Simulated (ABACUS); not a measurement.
TiOs:

```
Os Ti
1.0
     3.08000    0.00000    0.00000
     0.00000    3.08000    0.00000
     0.00000    0.00000    3.08000
Os Ti
1 1
Direct
  0.00000 0.00000 0.00000
  0.50000 0.50000 0.50000
```

| Quantity | Value |
| --- | --- |
| Program | ABACUS 3.10.1 |
| Task | single point |
| Functional | PBE |
| Potentials or basis | PseudoDojo NC SR 0.4.1 PBE standard |
| Cutoff | 1143 eV |
| Density cutoff | 4572 eV |
| Basis | plane waves |
| k mesh | 9 × 9 × 9 |
| Occupations | fermi-dirac, width 0.05 eV |
| Spin | no spin polarisation |

On this cell: pressure 3.6 GPa; largest force zero by symmetry; band gap on the k mesh none (metal or under the smearing width).

The same run follows on a disturbed copy (atoms moved at random, drawn with an rms of 0.05 Å):

```
Os Ti
1.0
     3.08000    0.00000    0.00000
     0.00000    3.08000    0.00000
     0.00000    0.00000    3.08000
Os Ti
1 1
Cartesian
  0.0424 0.0309 0.0104
  1.4700 1.5813 1.5009
```

Problem. What changes?

Solution. The energy (extrapolated to zero smearing) moves by +27.6 meV/atom; pressure 5.0 GPa; largest force 0.906 eV/Å; band gap on the k mesh none (metal or under the smearing width).

Forces in eV/Å, atoms in the order of the input:
```
Os  -0.824  0.078 -0.368
Ti   0.824 -0.078  0.368
```

Stress tensor (GPa, compression positive):
```
 4.57 -0.10  0.49
-0.10  5.29 -0.05
 0.49 -0.05  5.15
```

Time and hardware: of two timed runs behind this (PBE single point; inputs of 2 atoms), the shorter needed 15 s of wall time and the longer 98 s, on 4 MPI ranks of Intel Xeon Platinum 8488C (Sapphire Rapids). Launch command: `OMP_NUM_THREADS=1 mpirun -np 4 abacus > log`. The hosts were shared, so the times are rough.
